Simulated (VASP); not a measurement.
The system is NbIr.

```xyz
2
Lattice="2.8503 0.0000 0.0000 0.0000 2.8503 0.0000 0.0000 0.0000 3.8610" Properties=species:S:1:pos:R:3 pbc="T T T"
Ir    0.0000    0.0000    0.0000
Nb    1.4252    1.4252    1.9305
```

```yaml
Program: VASP 6.6.1
Task: relaxation of cell and atoms
Functional: PBE
Potentials_or_basis: VASP PAW PBE potentials, release 54 (Ir, Nb_sv)
Cutoff: 600 eV
k_mesh: 9 × 9 × 7
Occupations: fermi-dirac, width 0.05 eV
Spin: no spin polarisation
```

At the start: pressure 6.1 GPa; volume 15.68 Å³/atom.

Task: Where does the relaxation end?

Result: Over 5 steps the energy falls by 6.8 meV/atom and the volume is 16.03 Å³/atom (+2.2 %); space group P4/mmm (No. 123, to 0.05 Å).

The path:
```csv
step,energy change (eV),largest force (eV/Å),pressure (GPa),volume (Å³)
1,0.0000,0.0000,6.07,31.37
2,0.0846,0.0000,-14.19,34.14
3,-0.0135,0.0000,-0.20,32.09
4,-0.0135,0.0000,-0.07,32.08
5,-0.0137,0.0000,-0.01,32.06
```

Final structure:
```
CELL_PARAMETERS angstrom
2.86544 0.00000 0.00000
0.00000 2.86544 0.00000
0.00000 0.00000 3.90504
ATOMIC_POSITIONS crystal
Ir 0.00000 0.00000 0.00000
Nb 0.50000 0.50000 0.50000
```

Run time: the PBE cell relaxation behind this (2 atoms in its input) needed 46 s on one MPI rank of Intel Xeon 6975P-C (Granite Rapids). Command: `mpirun -np 1 vasp_std > vasp.out`. The host was shared, so the time is rough.
